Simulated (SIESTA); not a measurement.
**CuCl2: equation of state with PBEsol**

Crystal: CuCl2.

```xyz
3
Lattice="-2.2549 2.2549 6.8599 2.2549 -2.2549 6.8599 2.2549 2.2549 -6.8599" Properties=species:S:1:pos:R:3 pbc="T T T"
Cu    0.0000    0.0000    0.0000
Cl    2.2549    0.0000    0.0000
Cl    0.0000    2.2549    0.0000
```

Measurements of this composition are mostly on another form, of space group No. 12.

```
Program             : SIESTA 5.4.2
Task                : equation of state
Functional          : PBEsol
Potentials or basis : PseudoDojo 0.4 standard (PBEsol files)
Basis               : DZP (energy shift 0.003 Ry; two zetas on semicore shells)
Grid cutoff         : 800 Ry
Energy shift        : 0.003 Ry
k mesh              : 8 × 8 × 8
Occupations         : fermi-dirac, width 0.05 eV
Spin                : no spin polarisation
```

The equilibrium volume is 45.82 Å³/atom (rough: see the caveat) and the bulk modulus at fixed shape and positions is 29 GPa (rough).

Energy against volume, from the lowest point:
```csv
volume (Å³/atom),energy (meV/atom)
43.714,11.40
44.644,5.34
45.574,0.00
46.505,2.90
47.435,5.94
48.365,11.41
49.295,19.02
```

All runs of the series together: 15 min on 1 thread of AMD EPYC 7571 (shared host).

Caveat: the fit is doubtful: noisy points or a state that changes with volume; short orbitals over semicore shells can move pressures by several GPa; the cell was scaled at fixed shape and fractional positions, which overstates the stiffness of a crystal with free parameters, most of all of layers and chains; the basis of atomic orbitals isn't converged, which shifts pressures, moduli and gaps; the run has no spin polarisation.
